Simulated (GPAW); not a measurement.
# Hf: relaxation of cell and atoms with PBEsol+D4

The system is Hf.

```
CELL_PARAMETERS angstrom
3.19670 0.00000 0.00000
-1.59835 2.76842 0.00000
0.00000 0.00000 5.05780
ATOMIC_POSITIONS crystal
Hf 0.66667 0.33333 0.75000
Hf 0.33333 0.66667 0.25000
```

| Item | Value |
| --- | --- |
| Program | GPAW 26.7.0 |
| Task | relaxation of cell and atoms |
| Functional | PBEsol |
| Dispersion | D4 |
| Potentials or basis | PAW data sets generated in the run's folder for this functional |
| Cutoff | 600 eV |
| Basis | pw |
| k mesh | 10 × 10 × 5 |
| Occupations | fermi-dirac, width 0.05 eV |
| Spin | no spin polarisation |
| Maxiter | 150 |
| Optimizer | FIRE |
| Fmax | 0.05 eV/Å |
| Max steps | 40 |
| Convergence | density=1e-05 forces=0.0001 |

```
Relaxed volume                         : 21.45 Å³/atom
Relaxed cell                           : a = 3.154 Å, b = 3.154 Å, c = 4.980 Å, α = 90.00°, β = 90.00°, γ = 120.00°
Space group after relaxing (to 0.05 Å) : P6_3/mmc (No. 194)
Energy gained by relaxing              : 12.9 meV/atom
Ionic steps                            : 8
Pressure after relaxing                : 0.3 GPa
Band gap on the k mesh                 : none (metal or under the smearing width)
Dispersion energy per atom             : -0.127 eV
```

Step by step:
| step | energy change (eV) | largest force (eV/Å) | pressure (GPa) | volume (Å³) |
| --- | --- | --- | --- | --- |
| 1 | 0.0000 | 0.0000 | -4.38 | 44.76 |
| 2 | -0.0102 | 0.0000 | -3.44 | 44.35 |
| 3 | -0.0221 | 0.0000 | -1.68 | 43.63 |
| 4 | -0.0256 | 0.0000 | 0.58 | 42.78 |
| 5 | -0.0256 | 0.0000 | 0.54 | 42.79 |
| 6 | -0.0257 | 0.0000 | 0.48 | 42.82 |
| 7 | -0.0257 | 0.0000 | 0.38 | 42.85 |
| 8 | -0.0258 | 0.0000 | 0.27 | 42.89 |

Final structure:
```yaml
crystal:
  lattice:
    - [3.15357, 0.00000, 0.00000]
    - [-1.57679, 2.73107, 0.00000]
    - [0.00000, 0.00000, 4.98031]
  atoms:
    - { symbol: Hf, position: [0.66667, 0.33333, 0.75000] }
    - { symbol: Hf, position: [0.33333, 0.66667, 0.25000] }
```

Levels at points of the mesh, in eV from the Fermi level:
```
           k point  band 10  band 11  band 12  band 13  band 14  band 15
(0.00, 0.00, 0.00)    -3.80     0.84     1.20     1.20     1.51     2.07
(0.50, 0.50, 0.00)    -2.87    -2.33    -0.71     0.78     0.95     1.78
```

It took 3.7 min on 1 thread of Arm Neoverse V1, with other jobs on the host, peak memory 0.35 GiB.

Caveat: the real-space grid changes only in steps as the cell moves; pairwise dispersion overbinds metals, which lowers pressure and volume. Spin-orbit coupling is left out, which matters for the levels of Hf.
